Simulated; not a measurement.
ZrO$_{2}$ (Fm-3m), random displacements

Theory: DFT r2SCAN, scalar-relativistic, plane waves, PAW. The runs took a 500 eV cutoff, a Γ-centred 6×6×6 mesh and Gaussian smearing (0.05 eV). No spin polarisation. Energies are free energies at this smearing, counted from the undisturbed cell; pressure is positive in compression.

The undisturbed cell (relaxed at this level; this fluorite-type form isn't the usual structure):

```
Zr O
1.0
     5.08944    0.00000    0.00000
     0.00000   -5.08944    0.00000
     0.00000    0.00000   -5.08944
Zr O
4 8
Direct
  0.00000 0.00000 0.00000
  0.50000 0.50000 0.00000
  0.50000 0.00000 0.50000
  0.00000 0.50000 0.50000
  0.25000 0.25000 0.25000
  0.75000 0.75000 0.25000
  0.75000 0.25000 0.75000
  0.25000 0.75000 0.75000
  0.75000 0.75000 0.75000
  0.25000 0.25000 0.75000
  0.25000 0.75000 0.25000
  0.75000 0.25000 0.25000
```

After a displacement of all atoms with no net shift and a strain of the cell, the run gives ΔE = 305.3 meV/atom; stress (xx, yy, zz, yz, xz, xy; compression positive) (64.96, 10.46, 58.50, 4.95, -6.92, -12.53) GPa; gap on the mesh 2.94 eV.

| atom | Fx (eV/Å) | Fy | Fz |
| --- | --- | --- | --- |
| Zr1 | -0.834 | 1.513 | 0.779 |
| Zr2 | 0.072 | -0.750 | 1.061 |
| Zr3 | -0.831 | 0.944 | -0.433 |
| Zr4 | 0.236 | -0.926 | -0.183 |
| O5 | 0.478 | -0.419 | -2.117 |
| O6 | 1.007 | -0.710 | -1.069 |
| O7 | 0.267 | -0.564 | -1.268 |
| O8 | 0.418 | -0.813 | 0.099 |
| O9 | -0.302 | 0.038 | 0.625 |
| O10 | 0.315 | 0.600 | 1.896 |
| O11 | -0.785 | 0.413 | -0.081 |
| O12 | -0.041 | 0.674 | 0.690 |

Problem. Which displacements (Å, in the unstrained cell) and strain were applied?

Solution.
```tsv
atom	ux	uy	uz
Zr1	0.04	-0.03	-0.01
Zr2	-0.01	0.00	-0.05
Zr3	0.05	0.00	0.00
Zr4	0.00	0.02	-0.01
O5	-0.04	-0.03	0.03
O6	0.02	0.00	0.02
O7	0.03	0.01	0.01
O8	-0.03	0.02	-0.06
O9	-0.04	0.03	0.04
O10	0.00	0.01	-0.02
O11	0.04	-0.01	0.02
O12	-0.06	0.00	0.02
```
Strain (Voigt, engineering shear): (-0.0767, 0.0244, -0.0645, -0.0221, 0.0360, 0.0755).

Cost: 1 run of about 6.5 core-minutes, on Intel Xeon Processor @ 2.50GHz (Skylake/Cascade Lake) (shared hosts).